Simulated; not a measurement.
Compressing KYS₂: a fit and a missing row

KYS₂, R-3m, a = 4.041 Å, c = 21.954 Å. The structure is a COD entry; whether it is the stable form wasn't checked. The program: r2SCAN, PAW, 500 eV, Γ-centred 9×9×9 mesh on 4 atoms, Gaussian smearing 0.02 eV; no spin polarisation. Shape and atoms are relaxed at each volume; pressure is positive in compression.

| V (Å³/atom) | P (GPa) |
| --- | --- |
| 24.321 | 3.36 |
| 25.098 | ? |
| 25.874 | 0.02 |
| 26.650 | -1.28 |
| 27.426 | -2.40 |

Take V0 = 25.874 Å³/atom, count pressures from its P0 = 0.02 GPa, fit the third-order Birch–Murnaghan form to the other rows, and predict the missing pressure.

With the Eulerian strain f = ½[(V0/V)^(2/3) − 1] and y = (P − P0)/[3f(1 + 2f)^(5/2)], the form is the line y = B0 + 1.5 B0 (B0′ − 4) f. Rows (f, y): 0.02106, 47.7; -0.00975, 46.7; -0.01905, 46.7. Means f = -0.002580, y = 47.033; Σ(Δf)² = 0.0008815, ΣΔfΔy = 0.02364; the slope is their ratio. y = 47.10 + 26.82 f GPa, so B0 = 47.1 GPa and B0′ = 4 + 2 × (26.82)/(3 × 47.10) = 4.38. At V = 25.098, f = 0.01025, y = 47.37 and P = 1.55 GPa. The run gave 1.55 GPa, the same to the digits shown.

Wall-clock times with 4 atoms in the input, where recorded: r2SCAN fixed-volume relaxation (4 runs), 1.7 to 2 min each; r2SCAN cell relaxation, 2.2 min. They ran on one thread (processor not recorded). The times give a sense of scale, and aren't a controlled comparison. The program was a development build.
